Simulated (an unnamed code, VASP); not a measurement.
## CdH2O2: VASP beside the unnamed code

```
Cd H O
1.0
     4.13632    0.00000    0.00000
    -2.06816    3.58216    0.00000
     0.00000    0.00000    3.82748
Cd H O
1 2 2
Direct
  0.33333 0.66667 0.98730
  0.00000 0.00000 0.00808
  0.66667 0.33333 0.43189
  0.00000 0.00000 0.78619
  0.66667 0.33333 0.21189
```

Alike in both runs: task single point; functional PBE; k mesh 9 × 9 × 8; occupations gaussian, width 0.05 eV; no spin polarisation.

|  | VASP | unnamed code |
| --- | --- | --- |
| version | VASP 6.6.1 | unnamed code |
| potentials or method | VASP PAW PBE potentials, release 64 (Cd, H, O) | scalar-relativistic, plane waves, PAW |
| plane-wave cutoff (eV) | 520 | 420 |
| valence electrons in the cell | 26 | 34 |

VASP gave:

| Quantity | Value |
| --- | --- |
| gap on the k mesh at the Fermi level (eV) | 0.53 |
| least direct gap on the mesh (eV) | 1.38 |
| pressure (GPa) | 10.1 |
| largest component of the traceless stress (GPa) | 40.32 |
| rms of the force components (eV/Å) | 5.395 |

What did the unnamed code give for the same quantities?

gap on the k mesh at the Fermi level (eV): 0.54; least direct gap on the mesh (eV): 1.38; pressure (GPa): 8.8; largest component of the traceless stress (GPa): 37.87; rms of the force components (eV/Å): 4.969.

Atom by atom the forces differ by 0.427 eV/Å (rms over components). The functional is the same, so the differences come from potentials, cutoffs and numerics. The two sets of potentials don't hold the same shells in valence.

Caveats: an odd mesh through Γ misses points on the zone boundary, where band edges often lie; forces of over 1 eV/Å show positions far from the minimum, so gaps and moduli don't describe the material at rest. PBE gaps usually lie below the measured ones, often by a third to a half.
